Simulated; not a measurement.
Input and command of a plane-wave DFT calculation:

```yaml
crystal:
  lattice:
    - [-3.899807543, 3.899807543, 3.899807543]
    - [3.899807543, -3.899807543, 3.899807543]
    - [3.899807543, 3.899807543, -3.899807543]
  atoms:
    - { symbol: Ca, position: [0.0462567564, 0.5345994199, 0.5387040387] }
    - { symbol: Ca, position: [0.5123698924, -0.0018955538, 0.5058149079] }
    - { symbol: Ca, position: [0.5289318345, 0.4934535452, 0.0385040576] }
    - { symbol: Ca, position: [0.027863986, 0.0062983714, 0.0286921189] }
    - { symbol: Tl, position: [0.5467080654, 0.5230820701, 0.5648528447] }
    - { symbol: Tl, position: [-0.0942334508, -0.0277585489, 0.4177182802] }
    - { symbol: Tl, position: [-0.0623131286, 0.398577845, -0.0765522645] }
    - { symbol: Tl, position: [0.4944160447, 0.073642851, -0.0177339837] }
basis:
  ecutwfc: 420
kpoints:
  mp_grid: { grid: [6, 6, 6] }
hamiltonian:
  xc: pbe
scf:
  occupations: { method: gaussian, width: 0.15 }
output:
  forces: true
  stress: true
  eigenvalues: true
```

```bash
dft run input.yaml --threads 2 --pin off --max-ram 5120MiB --backend cpu --events-out ev --progress --plain --runs-dir out
```

Processor: Arm Neoverse N1, 2 threads, on a host shared with other jobs.

Q: How long does it run, and how much memory does it take?

A: About 100 s on 2 threads of Arm Neoverse N1 (shared host), peak memory 1.2 GiB. It solves 56 bands at 112 k points (the mesh reduced by the symmetry that the task leaves, which can be less than the crystal's) with about 4585 plane waves, in 7 SCF iterations.
